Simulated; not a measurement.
# 119Sn Mössbauer parameters in ZrSnF6

Cell: a measured structure from the Crystallography Open Database (COD), its atoms then relaxed with PBE in this cell.

Space group P2/c (No. 13); a = 6.6119, b = 5.2503, c = 7.3928 Å, β = 120.40°.

| site | Wyckoff | site symmetry | x | y | z |
| --- | --- | --- | --- | --- | --- |
| Zr | 2e | 2 | 0.0000 | 0.5187 | 0.7500 |
| Sn | 2f | 2 | 0.5000 | 0.9783 | 0.2500 |
| F5 | 4g | 1 | 0.2364 | 0.8036 | 0.9144 |
| F9 | 4g | 1 | 0.1155 | 0.3126 | 0.0327 |
| F13 | 4g | 1 | 0.3019 | 0.3215 | 0.8104 |

One atom of each set is listed.

Computed with an electronic-structure code: DFT, PBE, plane waves and PAW, scalar-relativistic, 420 eV cutoff, Γ-centred 4×4×4 k-points, Fermi–Dirac smearing 0.02 eV.

Isomer shifts (against SnO₂) follow from the electron density at the nucleus, δ = α(ρ − ρ₀), with α = 0.099 mm s⁻¹ a₀³ and ρ₀ = 183191.44 a₀⁻³ from a line fitted to 8 measured compounds at this level of theory (rms miss 0.12 mm/s). ΔE_Q = ½eQV_zz(1 + η²/3)^½ with Q = -0.132 b for the 23.9 keV state.

Problem. Where do the absorption lines lie?

Solution. Sn (2 atoms a cell): δ = 4.30, |ΔE_Q| = 0.69 mm/s, a doublet at 3.96 and 4.65 mm/s.

Without spin–orbit coupling (the program notes it for Sn) the gradients can shift by some per cent, and by up to a factor of two, as the program warns. Shifts outside the range of the fitted compounds (-0.5 to 3.2 mm/s for Sn) are extrapolations.

The relaxation (6 steps) took 2.7 min of wall time (2.7 min of CPU time) and 0.79 GiB at its peak, on 1 thread of Arm Neoverse V2 (aarch64; 32 cores open to the job, memory cap 3.0 GiB, no GPU), a shared host with a load of 0.7 a core.
